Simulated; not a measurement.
Write the native input for the program that does the following.

| Property | Result |
| --- | --- |
| Task | relaxation of cell and atoms |
| Functional | PBEsol |
| Potentials or basis | all-electron LAPW, scalar-relativistic |
| Basis error allowed | 0.001 eV/atom |
| k mesh | 7 × 7 × 7 |
| Occupations | fermi-dirac, width 0.05 eV |
| Spin | no spin polarisation |
| Target pressure | 20 GPa |

The system is Pb.

```
Pb
1.0
     0.00000    3.43900    3.43900
     3.43900    0.00000    3.43900
     3.43900    3.43900    0.00000
Pb
2
Direct
  0.25000 0.25000 0.25000
  0.00000 0.00000 0.00000
```

This isn't the form of Pb at room conditions, which is fcc.

These files were run (other wordings do the same):

input.yaml

```yaml
crystal:
  lattice:
    - [0.0, 3.4390000555, 3.4390000555]
    - [3.4390000555, 0.0, 3.4390000555]
    - [3.4390000555, 3.4390000555, 0.0]
  atoms:
    - { symbol: Pb, position: [0.25, 0.25, 0.25] }
    - { symbol: Pb, position: [0.0, 0.0, 0.0] }
kpoints:
  mp_grid: { grid: [7, 7, 7] }
scf:
  occupations: { method: fermi_dirac, width: 0.05 }
hamiltonian:
  xc: pbesol
  pseudopotentials: { kind: all_electron, lapw: { basis_error: 0.001 } }
output:
  forces: true
  stress: true
relax:
  f_tol: 0.005
  max_steps: 60
  cell: { p_target: 20 }
```

Potentials or basis: all-electron LAPW, scalar-relativistic.

Run with:

```sh
$ dft run input.yaml --threads 1 --pin off --max-ram 3072MiB --backend cpu --events-out ev --progress --plain --runs-dir out
```

Results of the run:

- Relaxed volume: 30.27 Å³/atom
- Relaxed cell: a = 4.407 Å, b = 4.407 Å, c = 4.407 Å, α = 60.00°, β = 60.00°, γ = 60.00°
- Space group after relaxing (to 0.05 Å): Fd-3m (No. 227)
- Energy change on relaxing (the enthalpy is what falls): +506.4 meV/atom
- Ionic steps: 6
- Pressure after relaxing: 20.0 GPa

Caveat: the volume moved by over 15 %.

Wall time 63 s on 1 thread of Intel(R) Xeon(R) Processor @ 2.50GHz (Skylake/Cascade Lake) (shared host), peak memory 0.37 GiB.
